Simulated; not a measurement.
**LiHg: distorted cells**

Computed with DFT PBEsol, scalar-relativistic, plane waves, PAW.

Plane waves to 420 eV, a k mesh through Γ of 12×12×12 on the computed 2-atom cell and Gaussian smearing (0.10 eV); no spin polarisation.

Reference cell:

```
Li Hg
1.0
     3.28700    0.00000    0.00000
     0.00000    3.28700    0.00000
     0.00000    0.00000    3.28700
Li Hg
1 1
Direct
  0.00000 0.00000 0.00000
  0.50000 0.50000 0.50000
```

Each variant moves atoms of this cell by the vectors given, if any (Å), and then applies a symmetric strain (tensor components, Cartesian axes). The reference cell isn't relaxed at this level. Energies are per atom at zero smearing, counted from the lowest variant. Pressure is positive in compression.

1. strain (xx yy zz yz xz xy, %) -2.62 -2.62 -2.62 0.00 0.00 0.00
2. strain (xx yy zz yz xz xy, %) -2.55 -2.55 -2.55 0.00 0.00 0.00
3. strain (xx yy zz yz xz xy, %) 1.69 1.69 1.69 0.00 0.00 0.00
4. strain (xx yy zz yz xz xy, %) 4.60 4.60 4.60 0.00 0.00 0.00
5. strain (xx yy zz yz xz xy, %) -0.95 -0.95 -0.95 0.00 0.00 0.00
6. strain (xx yy zz yz xz xy, %) 1.49 1.49 1.49 0.00 0.00 0.00
7. strain (xx yy zz yz xz xy, %) 3.72 3.72 3.72 0.00 0.00 0.00

```csv
variant,ΔE (meV/atom),P (GPa),largest force (eV/Å),gap on mesh (eV),space group
1,6.3,2.43,0.00,0,Pm-3m
2,?,?,?,?,?
3,?,?,?,?,?
4,47.5,-4.20,0.00,0,Pm-3m
5,0.0,0.06,0.00,0,Pm-3m
6,10.3,-2.38,0.00,0,Pm-3m
7,34.8,-3.76,0.00,0,Pm-3m
```

**Question.** Give the withheld rows.

**Answer.**
| variant | ΔE (meV/atom) | P (GPa) | largest force (eV/Å) | gap on mesh (eV) | space group |
| --- | --- | --- | --- | --- | --- |
| 2 | 5.8 | 2.32 | 0.00 | 0 | Pm-3m |
| 3 | 12.1 | -2.54 | 0.00 | 0 | Pm-3m |

Spin-orbit coupling is left out, which matters for the bands of heavy elements.

Time and hardware: 7 timed runs behind this (PBEsol single point; inputs of 2 atoms) took 3.9 to 4.9 s of wall time each (median 4.2 s), on one thread (processor not recorded). The program was a development build.
